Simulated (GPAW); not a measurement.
Crystal: ScF3.

```
CELL_PARAMETERS angstrom
4.01245 0.00000 0.00000
0.00000 4.01245 0.00000
0.00000 0.00000 4.01245
ATOMIC_POSITIONS crystal
Sc 0.00000 0.00000 0.00000
F 0.00000 0.00000 0.50000
F 0.00000 0.50000 0.00000
F 0.50000 0.00000 0.00000
```

Base run:

| Property | Result |
| --- | --- |
| Program | GPAW 26.7.0 |
| Functional | PBEsol |
| Potentials or basis | PAW data sets generated in the run's folder for this functional |
| Cutoff | 800 eV |
| Basis | pw |
| k mesh | 6 × 6 × 6 |
| Occupations | fermi-dirac, width 0.05 eV |
| Spin | no spin polarisation |

Its results: band gap on the k mesh 6.27 eV, indirect (least direct gap 6.80 eV).

Task: After a change of settings the same cell gave: band gap on the k mesh 7.56 eV, indirect (least direct gap 7.99 eV). Which change was it?
A. functional from PBEsol to PBEint; band points from 60 to 80
B. functional from PBEsol to AM05; band points from 60 to 80
C. functional from PBEsol to LDA; potentials or basis from PAW data sets generated in the run's folder for this functional to the program's PAW data sets (release 1.2.1) made for this functional; cutoff from 800 eV to 600 eV
D. functional from PBEsol to TB-mBJ; potentials or basis from PAW data sets generated in the run's folder for this functional to GPAW PAW data sets for LDA (gpaw-data 1.2.1)

Result: D.

Caveats: a model potential gives levels but no total energy (some runs).

Wall times with 4 atoms in the input: LDA single point, 24 s; AM05 band structure, 66 s; PBEint band structure, 85 s; PBEsol band structure, 88 s; TB-mBJ single point, 3.3 min. They ran on one thread of various AMD EPYC, Arm Neoverse and Intel Xeon processors. Each time covers all that its run computed. The hosts were shared with other jobs.
